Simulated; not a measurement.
The system is TiCo3.

```
Co Ti
1.0
     3.57100    0.00000    0.00000
     0.00000    3.57100    0.00000
     0.00000    0.00000    3.57100
Co Ti
3 1
Direct
  0.50000 0.50000 0.00000
  0.50000 0.00000 0.50000
  0.00000 0.50000 0.50000
  0.00000 0.00000 0.00000
```

| Item | Value |
| --- | --- |
| Program | unnamed code |
| Task | relaxation of cell and atoms |
| Functional | PBE |
| Potentials or basis | built-in PAW |
| Cutoff | 420 eV (not typed: the program's choice for these potentials) |
| k mesh | 8 × 8 × 8 |
| Occupations | fermi-dirac, width 0.05 eV |
| Spin | collinear spin, ferromagnetic start |
| Starting moments | [2.0, 2.0, 2.0, 1.0] μB |

At the start: volume 11.38 Å³/atom.

Question: Where does the relaxation end?

Answer: It ends after 6 steps and the volume is 11.71 Å³/atom (+2.8 %); space group Pm-3m (No. 221, to 0.05 Å); moment 2.65 μB per cell.

Step by step:
```
step  energy change (eV)  largest force (eV/Å)  volume (Å³)
   1              0.0000                0.0000        45.54
   2             -0.0183                0.0000        46.32
   3             -0.0212                0.0000        46.80
   4             -0.0223                0.0000        46.80
   5             -0.0223                0.0000        46.83
   6             -0.0223                0.0000        46.83
```

Final structure:
```
Co Ti
1.0
     3.60443    0.00000    0.00000
     0.00000    3.60443    0.00000
     0.00000    0.00000    3.60443
Co Ti
3 1
Direct
  0.50000 0.50000 0.00000
  0.50000 0.00000 0.50000
  0.00000 0.50000 0.50000
  0.00000 0.00000 0.00000
```

Caveat: the plane-wave basis is chosen anew once the cell has moved, so the energies of steps on either side of that aren't comparable; the starting moments weren't kept.

The PBE cell relaxation behind this (4 atoms in its input) took 31 s of wall time on 2 threads of Arm Neoverse V2, with a peak memory of 0.43 GiB. Command: `dft run input.yaml --threads 2 --pin off --max-ram 5632MiB --backend cpu --events-out ev --progress --plain --runs-dir out`. The host was shared with other jobs. The program was a development build.
